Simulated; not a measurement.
## TiSi: energy along a strain

TiSi, Amm2, a = 3.799 Å, b = 3.613 Å, c = 4.279 Å (as given, not relaxed at this level: -4.4 GPa, forces to 0.04 eV/Å). The structure is a Materials Project entry; whether it is the stable form wasn't checked. The program: PBEsol, PAW, 420 eV, Γ-centred 12×18×18 mesh on 2 atoms, Gaussian smearing 0.15 eV; no spin polarisation. Cell vectors (Å): 3.799 0.000 0.000; 0.000 1.807 2.139; 0.000 -1.807 2.139. The cell is strained by x per cent times the pattern (0 0 0 0 1 0) in the order xx yy zz yz xz xy (engineering shears), with fractional coordinates held. y is the free energy over the start, V0 = 14.684 Å³/atom. Symmetry makes y even in x.

```tsv
x (%)	y (meV/atom)
-2.00	?
-1.00	-0.06
0.00	0.00
0.25	0.00
0.50	-0.01
0.75	-0.03
1.25	-0.09
1.50	-0.12
1.75	-0.17
```

Q: Fit y = c2 x² + c4 x⁴ to the other rows, get the stiffness along the pattern, and predict the missing energy.

A: Least squares on the rows shown. y = −0.05662 x² + 0.0005241 x⁴. The clamped-ion stiffness p·C·p = 2 × -0.5662 eV × 160.2 / 14.684 Å³ = -12.4 GPa, which is C55 in these axes (second derivative at the start, which stands under stress). With a term in x⁶ added, the coefficient of x² becomes -0.05942, 5 % more, which shows how far this figure hangs on the form. At x = -2.00 the fit asked for gives -0.22 meV/atom. The run gave -0.22 meV/atom, the same to the digits shown.

Cost: 9 of the runs behind this (PBEsol single point; inputs of 2 atoms) took 26 to 50 s of wall time each (median 35 s), on one thread of AMD EPYC 7R43 (Zen 3) or Arm Neoverse V1. Launch command: `dft run input.yaml --threads 1 --pin off --max-ram 2560MiB --backend cpu --events-out ev --progress --plain --runs-dir out`. The hosts were shared, so the times are rough. The program was a development build.
